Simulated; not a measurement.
# AlIr (Pm-3m): a series of runs

Runs on AlIr. Level: PBEsol. Tasks: relaxation of cell and atoms.

Program: an electronic-structure code. These are calculated values, not measurements. Logs are shortened: lines on timing, memory, paths and dates and some standing lists are left out, and cuts for length are marked.

## 1. Starting point

It takes space group Pm-3m (No. 221, cubic). Conventional cell: a = 2.995 Å, b = 2.995 Å, c = 2.995 Å, α = 90.00°, β = 90.00°, γ = 90.00°. Ir (site symmetry m-3m) has 8 Al at 2.59 Å as nearest neighbours. Around Al (site symmetry m-3m) lie 8 Ir at 2.59 Å.

The cell comes from a database or a generator and needn't be the stable form of this composition.

## 2. Relaxation of cell and atoms, PBEsol

Contents of input.yaml:

```yaml
crystal:
  lattice:
    - [2.99455485, 0.0, 0.0]
    - [0.0, 2.99455485, 0.0]
    - [0.0, 0.0, 2.99455485]
  atoms:
    - { symbol: Ir, position: [0.5, 0.5, 0.5] }
    - { symbol: Al, position: [0.0, 0.0, 0.0] }
kpoints:
  mp_grid: { grid: [9, 9, 9] }
scf:
  occupations: { method: fermi_dirac, width: 0.05 }
hamiltonian:
  xc: pbesol
  pseudopotentials: { kind: all_electron, lapw: { basis_error: 0.001 } }
output:
  forces: true
  stress: true
relax:
  f_tol: 0.005
  max_steps: 60
  cell: {}
```

Potentials or basis: all-electron LAPW, scalar-relativistic.

Launch:

```sh
dft run input.yaml --threads 1 --pin off --max-ram 3072MiB --backend cpu --events-out ev --progress --plain --runs-dir out
```

Output:

```text
Warning: RAYON_NUM_THREADS=1 ignored (pool sized by the plan → 1); use --threads N
The last accepted step is kept in <dir> (removed where the run ends without a failure and the disk answers)
LAPW: plane waves up to 8.371 Å⁻¹, error target 1.0e-3 eV per atom; small_component_spin mean_spin; Al in spheres of 1.126 Å, 11 of its electrons in bands, Dirac shells []; Ir in spheres of 1.390 Å, 41 of its electrons in bands, Dirac shells [] (how accurate: hamiltonian.pseudopotentials.lapw.basis_error, Limitations)
Engine: dft, aarch64-unknown-linux-gnu
Pseudopotentials: kind: all_electron
Pseudopotential: Ir, LAPW, valence charge 41, lapw/all_electron/scalar/gaussian/Ir, Koelling and Harmon's equation, gaussian nucleus
Pseudopotential: Al, LAPW, valence charge 11, lapw/all_electron/scalar/gaussian/Al, Koelling and Harmon's equation, gaussian nucleus
Functional definition: PBEsol
  exchange = pbesol_x
  correlation = pbesol_c
Crystal: 2 atoms, lattice volume = 26.853 Å³
Basis set: ecut = 266.9586783169617 eV, 251 PW (Γ), exchange–correlation at level 2
Bands: 32, of which v1, the nominal top of the filled ones, is band 26 counted from 1 (25 counted from 0)
Symmetry: 48 space group operations
Space group: Pm-3m (ITA 221), of the structure as read, at distance tolerance 3.0e-5 Å
k-points: 35 of 729
Non-local potential: Ir, projectors of the file, none
Non-local potential: Al, projectors of the file, none
Initial density: superposition of atomic densities (chi_scale 0.1, normalization cell, long waves kept (reshape's long-wave potential 0.00 eV rms))
Initial wavefunctions: plane waves of lowest kinetic energy (no species holds an atomic orbital)
Functional: x = pbesol(κ = 0.804, μ = 0.12345679012345678), c = pbesol(β = 0.046)
iter 1 solved again at ethr=3.14e-4 eV; its pass at ethr=1.00e-1 eV (dr2=1.63e-1 eV) is discarded
SCF iter   1: F=—  HF=-491486.284777 eV  |F-HF|=—  |Δ(HF+E_count)|=         —  Δρ=2.38e-2  dr2=1.63e-1  ethr=3.14e-4  ⟨swp⟩=2.8  Hψ=7186  notcnv=0
preconditioner: auto → Resta (q_TF=auto, 3.046 Å⁻¹)  ε∞=5.3  [insulator: Δε(μ)=0.142 eV  Ē_g=11.912 eV  σ=0.050 eV  W_gap=0.53  n_scr=18 (ndim 8)  ℏωp=24.8 eV  f_vac=0.000  D(μ)=0.35/eV (n_scr^D=0)  ε∞_Penn≈5.3]
SCF iter   2: F=—  HF=-491486.208570 eV  |F-HF|=—  |Δ(HF+E_count)|=   7.62e-2  Δρ=1.69e-2  dr2=1.16e-1  ethr=3.14e-4  ⟨swp⟩=2.0  Hψ=3349  notcnv=0
iter 3 solved again at ethr=1.67e-5 eV; its pass at ethr=2.23e-4 eV (dr2=8.71e-3 eV) is discarded
SCF iter   3: F=—  HF=-491486.183059 eV  |F-HF|=—  |Δ(HF+E_count)|=   2.55e-2  Δρ=7.40e-3  dr2=8.70e-3  ethr=1.67e-5  ⟨swp⟩=2.0  Hψ=5610  notcnv=0
SCF iter   4: F=—  HF=-491486.162207 eV  |F-HF|=—  |Δ(HF+E_count)|=   2.09e-2  Δρ=3.35e-3  dr2=4.36e-3  ethr=1.67e-5  ⟨swp⟩=2.0  Hψ=3178  notcnv=0
SCF iter   5: F=—  HF=-491486.161630 eV  |F-HF|=—  |Δ(HF+E_count)|=         —  Δρ=4.80e-4  dr2=4.43e-5  ethr=8.38e-6  ⟨swp⟩=2.0  Hψ=3178  notcnv=0
the basis was enlarged: its passes take 1.1 MiB over the memory plan, 1 of 1 planned eigensolver slots
SCF iter   6: F=—  HF=-491486.161573 eV  |F-HF|=—  |Δ(HF+E_count)|=   5.72e-5  Δρ=1.89e-4  dr2=8.24e-6  ethr=8.52e-8  ⟨swp⟩=2.0  Hψ=3176  notcnv=0
SCF iter   7: F=—  HF=-491486.161569 eV  |F-HF|=—  |Δ(HF+E_count)|=   4.53e-6  Δρ=9.67e-5  dr2=1.96e-6  ethr=1.58e-8  ⟨swp⟩=2.0  Hψ=3176  notcnv=0
SCF iter   8: F=-491486.161568 eV  HF=-491486.161568 eV  |F-HF|=2.68e-9  |Δ(HF+E_count)|=   6.72e-7  Δρ=1.78e-5  dr2=5.35e-8  ethr=3.78e-9  ⟨swp⟩=2.0  Hψ=3175  notcnv=0
SCF 1 converged in 8 iterations: F = -491486.161568 eV  dr2 = 5.35e-8
relax step   1: F+E_penalty+E_count = -491486.16156789 eV  Δ(F+E_penalty+E_count) = +0.000e0 eV  max|allowed force component| = 1.716e-29 eV/Å  Δτ_max = 0.0000 Å  P = -1.485 GPa  Ω = 26.853 Å³  (8 SCF iters, accepted)
Crystal: 2 atoms, lattice volume = 26.615 Å³
Basis set: ecut = 268.5491534787906 eV, 251 PW (Γ), exchange–correlation at level 2
Initial density: handed on by an earlier stage of this run
Initial wavefunctions: those handed on with the density
iter 1 solved again at ethr=1.67e-7 eV; its pass at ethr=1.00e-1 eV (dr2=8.70e-5 eV) is discarded
SCF iter   1: F=—  HF=-491486.162215 eV  |F-HF|=—  |Δ(HF+E_count)|=         —  Δρ=3.97e-4  dr2=6.93e-5  ethr=1.67e-7  ⟨swp⟩=4.0  Hψ=5750  notcnv=0
preconditioner: auto → Resta (q_TF=auto, 3.050 Å⁻¹)  ε∞=5.4  [insulator: Δε(μ)=0.141 eV  Ē_g=11.890 eV  σ=0.050 eV  W_gap=0.57  n_scr=18 (ndim 8)  ℏωp=24.9 eV  f_vac=0.000  D(μ)=0.43/eV (n_scr^D=0)  ε∞_Penn≈5.4]
iter 2 solved again at ethr=2.50e-9 eV; its pass at ethr=1.33e-7 eV (dr2=1.30e-6 eV) is discarded
SCF iter   2: F=—  HF=-491486.162183 eV  |F-HF|=—  |Δ(HF+E_count)|=   3.23e-5  Δρ=9.89e-5  dr2=1.30e-6  ethr=2.50e-9  ⟨swp⟩=2.0  Hψ=5456  notcnv=0
SCF iter   3: F=—  HF=-491486.162174 eV  |F-HF|=—  |Δ(HF+E_count)|=   8.54e-6  Δρ=9.87e-5  dr2=4.81e-6  ethr=2.50e-9  ⟨swp⟩=2.9  Hψ=3227  notcnv=0
SCF iter   4: F=—  HF=-491486.162173 eV  |F-HF|=—  |Δ(HF+E_count)|=   1.36e-6  Δρ=3.76e-5  dr2=6.78e-7  ethr=2.50e-9  ⟨swp⟩=2.0  Hψ=3172  notcnv=0
SCF iter   5: F=—  HF=-491486.162173 eV  |F-HF|=—  |Δ(HF+E_count)|=   2.36e-7  Δρ=8.78e-6  dr2=1.61e-8  ethr=1.30e-9  ⟨swp⟩=2.0  Hψ=3172  notcnv=0
SCF iter   6: F=-491486.162173 eV  HF=-491486.162173 eV  |F-HF|=2.33e-10  |Δ(HF+E_count)|=   5.88e-9  Δρ=1.98e-6  dr2=7.79e-10  ethr=3.10e-11  ⟨swp⟩=2.0  Hψ=3172  notcnv=0
SCF 2 converged in 6 iterations: F = -491486.162173 eV  dr2 = 7.79e-10
relax step   2: F+E_penalty+E_count = -491486.16217287 eV  Δ(F+E_penalty+E_count) = -6.050e-4 eV  max|allowed force component| = 9.039e-32 eV/Å  Δτ_max = 0.0000 Å  P = +0.689 GPa  Ω = 26.615 Å³  (6 SCF iters, accepted)
Crystal: 2 atoms, lattice volume = 26.690 Å³
Basis set: ecut = 268.04555431245336 eV, 251 PW (Γ), exchange–correlation at level 2
iter 1 solved again at ethr=1.91e-8 eV; its pass at ethr=1.00e-1 eV (dr2=9.94e-6 eV) is discarded
SCF iter   1: F=—  HF=-491486.162336 eV  |F-HF|=—  |Δ(HF+E_count)|=         —  Δρ=1.25e-4  dr2=6.79e-6  ethr=1.91e-8  ⟨swp⟩=4.9  Hψ=5770  notcnv=0
preconditioner: auto → Resta (q_TF=auto, 3.049 Å⁻¹)  ε∞=5.4  [insulator: Δε(μ)=0.142 eV  Ē_g=11.866 eV  σ=0.050 eV  W_gap=0.58  n_scr=18 (ndim 8)  ℏωp=24.9 eV  f_vac=0.000  D(μ)=0.45/eV (n_scr^D=0)  ε∞_Penn≈5.4]
iter 2 solved again at ethr=2.63e-10 eV; its pass at ethr=1.31e-8 eV (dr2=1.37e-7 eV) is discarded
SCF iter   2: F=—  HF=-491486.162333 eV  |F-HF|=—  |Δ(HF+E_count)|=   3.10e-6  Δρ=3.14e-5  dr2=1.37e-7  ethr=2.63e-10  ⟨swp⟩=2.0  Hψ=5456  notcnv=0
SCF iter   3: F=—  HF=-491486.162332 eV  |F-HF|=—  |Δ(HF+E_count)|=   8.73e-7  Δρ=3.14e-5  dr2=4.77e-7  ethr=2.63e-10  ⟨swp⟩=2.9  Hψ=3215  notcnv=0
SCF iter   4: F=-491486.162332 eV  HF=-491486.162332 eV  |F-HF|=3.95e-8  |Δ(HF+E_count)|=   1.11e-7  Δρ=1.20e-5  dr2=6.76e-8  ethr=2.63e-10  ⟨swp⟩=2.0  Hψ=3172  notcnv=0
SCF 3 converged in 4 iterations: F = -491486.162332 eV  dr2 = 6.76e-8
relax step   3: F+E_penalty+E_count = -491486.16233204 eV  Δ(F+E_penalty+E_count) = -1.592e-4 eV  max|allowed force component| = 2.712e-31 eV/Å  Δτ_max = 0.0000 Å  P = -0.008 GPa  Ω = 26.690 Å³  (4 SCF iters, accepted)
iter 1 solved again at ethr=4.19e-11 eV; its pass at ethr=1.00e-1 eV (dr2=2.18e-8 eV) is discarded
SCF iter   1: F=—  HF=-491486.162332 eV  |F-HF|=—  |Δ(HF+E_count)|=         —  Δρ=1.10e-5  dr2=5.02e-8  ethr=4.19e-11  ⟨swp⟩=6.7  Hψ=8141  notcnv=0  reapply=15
preconditioner: auto → Resta (q_TF=auto, 3.049 Å⁻¹)  ε∞=5.4  [insulator: Δε(μ)=0.142 eV  Ē_g=11.865 eV  σ=0.050 eV  W_gap=0.58  n_scr=18 (ndim 8)  ℏωp=24.9 eV  f_vac=0.000  D(μ)=0.45/eV (n_scr^D=0)  ε∞_Penn≈5.4]
SCF iter   2: F=-491486.162332 eV  HF=-491486.162332 eV  |F-HF|=2.28e-8  |Δ(HF+E_count)|=   3.37e-8  Δρ=8.37e-6  dr2=3.23e-8  ethr=4.19e-11  ⟨swp⟩=2.0  Hψ=3172  notcnv=0
SCF 4 converged in 2 iterations: F = -491486.162332 eV  dr2 = 3.23e-8
relax step   4: F+E_penalty+E_count = -491486.16233209 eV  Δ(F+E_penalty+E_count) = -4.290e-8 eV  max|allowed force component| = 1.685e-31 eV/Å  Δτ_max = 0.0000 Å  P = -0.007 GPa  Ω = 26.690 Å³  stress off target by 7.32e-3 GPa  SCF on the basis re-selected at this cell (its energy is not comparable with the rows above)  (2 SCF iters)
basis re-selected at this cell: Δ(F+E_penalty+E_count) = -4.290e-8 eV, ΔP = +0.000 GPa vs the last step (what re-selecting the basis moved, after the strain that the cell walked since its last selection, with what the two solves' SCF thresholds leave and, on support functions, any second-order correction that the steps lacked; it is no measure of the basis error at this ecutwfc). This SCF's stress stands 7.32e-3 GPa from its target on what of the cell is left free (relax.cell.stress_tol is 5.00e-2 GPa) and its largest allowed force component is 1.68e-31 eV/Å (relax.f_tol is 5.00e-3 eV/Å): within both
SCF converged after 2 iterations
Free energy (F): -491486.162332 eV
Harris-Foulkes:  -491486.162332 eV  (|F-HF|=2.28e-8)
Internal energy: -491486.158612 eV  (E = F + TS)
E sigma→0 (E₀):  -491486.160472 eV
Entropy (-TS):   -0.003720 eV (-1.860 meV/atom)
Fermi energy:    23.346829 eV
--- Per-component energies (eV) ---
  E_band       = -3570.760214
  E_kinetic    = 555228.954957
  E_xc         = -9834.506522
  E_electrostatic = -1036880.607047  (all electrons and nuclei)
  E_smearing   = -0.003720  (= −TS)
  E_closure    = 0.000000  (closes the sum)
  E_atoms      = -491470.026104  (free atoms, spherical and without spin; not in F)
  Σ components = -491486.162332   (vs F -491486.162332, Δ=0.00e0)
  Basis errors (estimates in eV, not in F): energy 3.0e-4 per atom: plane waves 2.5e-4 (1.4e-4 summed), levels above the bands 2.3e-70, relativity 3.3e-8, radial functions 4.4e-5, core shells 2.1e-7; eigenvalues (radial functions only) 1.1e-6; not estimated: angular momenta, meshes, grids; target (lapw.basis_error) 1.0e-3; muffin-tin radii Al 1.123 Å, Ir 1.387 Å
--- Forces (eV/Å), atoms counted from 1 ---
  atom   1  Ir    -0.00000000     0.00000000     0.00000000
  atom   2  Al     0.00000000    -0.00000000    -0.00000000
  max |Σ_I F_I| component: 3.20e-31 eV/Å
--- Stress (GPa, compression-positive) ---
       -0.007317       0.000000       0.000000
        0.000000      -0.007317      -0.000000
        0.000000      -0.000000      -0.007317
  P = ⅓ Tr σ = -0.0073 GPa (-0.073 kbar)
--- Relaxed structure (3 steps of the walk, 3 accepted, 1 SCFs on fresh bases) ---
  F+E_penalty+E_count = -491486.16233209 eV   max|allowed force component| = 1.685e-31 eV/Å   (the final SCF, on the basis selected at the relaxed cell)
  cell:  # Å, volume = 26.6901 Å³
    - [2.9884774953275977, 2.407412430484045e-34, 1.6049416203226965e-35]
    - [1.6049416203226962e-34, 2.9884774953275977, 8.024708101613482e-36]
    - [4.814824860968089e-35, 8.024708101613482e-36, 2.9884774953275977]
  atoms:
    - { symbol: Ir, position: [0.5, 0.5, 0.5] }
    - { symbol: Al, position: [-2.981240354654931e-35, 6.69941652731163e-36, -3.3497082636653734e-37] }
```

Run time: 26 s. Hardware: 1 thread of Arm Neoverse V1, shared host; peak memory 0.32 GiB.

What came out:

```
Free energy                            : -491486.1623 eV
Relaxed volume                         : 13.35 Å³/atom
Relaxed cell                           : a = 2.988 Å, b = 2.988 Å, c = 2.988 Å, α = 90.00°, β = 90.00°, γ = 90.00°
Space group after relaxing (to 0.05 Å) : Pm-3m (No. 221)
Energy gained by relaxing              : 0.4 meV/atom
Ionic steps                            : 4
Pressure after relaxing                : 0.0 GPa
```

The path:
```csv
step,energy change (eV),largest force (eV/Å),volume (Å³)
1,0.0000,0.0000,26.85
2,-0.0006,0.0000,26.62
3,-0.0008,0.0000,26.69
4,-0.0008,0.0000,26.69
```

Final structure:
```yaml
crystal:
  lattice:
    - [2.98848, 0.00000, 0.00000]
    - [0.00000, 2.98848, 0.00000]
    - [0.00000, 0.00000, 2.98848]
  atoms:
    - { symbol: Ir, position: [0.50000, 0.50000, 0.50000] }
    - { symbol: Al, position: [0.00000, 0.00000, 0.00000] }
```

The run has no spin-orbit coupling, so splittings on Ir are missing.

## 3. Relaxation of cell and atoms, PBEsol, target pressure 5 GPa, at which the enthalpy is minimised

Changes to input.yaml since step 2:

```diff
@@ -21,2 +21,2 @@
   max_steps: 60
-  cell: {}
+  cell: { p_target: 5 }
```

Potentials or basis: all-electron LAPW, scalar-relativistic.

Launch:

```sh
dft run input.yaml --threads 1 --pin off --max-ram 3072MiB --backend cpu --events-out ev --progress --plain --runs-dir out
```

Wall time 32 s (1 thread of Arm Neoverse V1, shared host); peak memory 0.32 GiB.

It converged, with:

* Free energy: -491486.1545 eV
* Relaxed volume: 13.09 Å³/atom
* Relaxed cell: a = 2.969 Å, b = 2.969 Å, c = 2.969 Å, α = 90.00°, β = 90.00°, γ = 90.00°
* Space group after relaxing (to 0.05 Å): Pm-3m (No. 221)
* Energy change on relaxing (the enthalpy is what falls): +3.6 meV/atom
* Ionic steps: 5
* Pressure after relaxing: 5.0 GPa

The path:
| step | energy change (eV) | largest force (eV/Å) | volume (Å³) |
| --- | --- | --- | --- |
| 1 | 0.0000 | 0.0000 | 26.85 |
| 2 | 0.0222 | 0.0000 | 25.82 |
| 3 | 0.0066 | 0.0000 | 26.19 |
| 4 | 0.0071 | 0.0000 | 26.18 |
| 5 | 0.0071 | 0.0000 | 26.18 |

Final structure:
```
Ir Al
1.0
     2.96915    0.00000    0.00000
     0.00000    2.96915    0.00000
     0.00000    0.00000    2.96915
Ir Al
1 1
Direct
  0.50000 0.50000 0.50000
  0.00000 0.00000 0.00000
```

Spin-orbit coupling is left out, which matters for the levels of Ir.

## 4. Relaxation of cell and atoms, PBEsol, target pressure 10 GPa, at which the enthalpy is minimised

Changes to input.yaml since step 3:

```diff
@@ -21,2 +21,2 @@
   max_steps: 60
-  cell: { p_target: 5 }
+  cell: { p_target: 10 }
```

Launch:

```sh
dft run input.yaml --threads 1 --pin off --max-ram 3072MiB --backend cpu --events-out ev --progress --plain --runs-dir out
```

It took 33 s on 1 thread of Arm Neoverse V1, shared host; peak memory 0.32 GiB.

The run converged. Its results:

```yaml
Free_energy: -491486.1329 eV
Relaxed_volume: 12.86 Å³/atom
Relaxed_cell: a = 2.951 Å, b = 2.951 Å, c = 2.951 Å, α = 90.00°, β = 90.00°, γ = 90.00°
Space_group_after_relaxing_to_0.05_Å: Pm-3m (No. 221)
Energy_change_on_relaxing_the_enthalpy_is_what_falls: +14.4 meV/atom
Ionic_steps: 5
Pressure_after_relaxing: 10.0 GPa
```

The path:
| step | energy change (eV) | largest force (eV/Å) | volume (Å³) |
| --- | --- | --- | --- |
| 1 | 0.0000 | 0.0000 | 26.85 |
| 2 | 0.0864 | 0.0000 | 25.05 |
| 3 | 0.0257 | 0.0000 | 25.76 |
| 4 | 0.0287 | 0.0000 | 25.71 |
| 5 | 0.0287 | 0.0000 | 25.71 |

Final structure:
```yaml
crystal:
  lattice:
    - [2.95149, 0.00000, 0.00000]
    - [0.00000, 2.95149, 0.00000]
    - [0.00000, 0.00000, 2.95149]
  atoms:
    - { symbol: Ir, position: [0.50000, 0.50000, 0.50000] }
    - { symbol: Al, position: [0.00000, 0.00000, 0.00000] }
```

## 5. The runs side by side

```tsv
cell	pressure (GPa)
relaxed	0.0
relaxed to 5 GPa	5.0
relaxed to 10 GPa	10.0
```

Alike in all rows: task relaxation of cell and atoms; level PBEsol; potentials or basis all-electron LAPW, scalar-relativistic; no spin polarisation; k mesh 9 × 9 × 9; smearing fermi-dirac 0.05 eV; basis error allowed 0.001 eV/atom.

Compare energies only between runs with the same functional and basis.
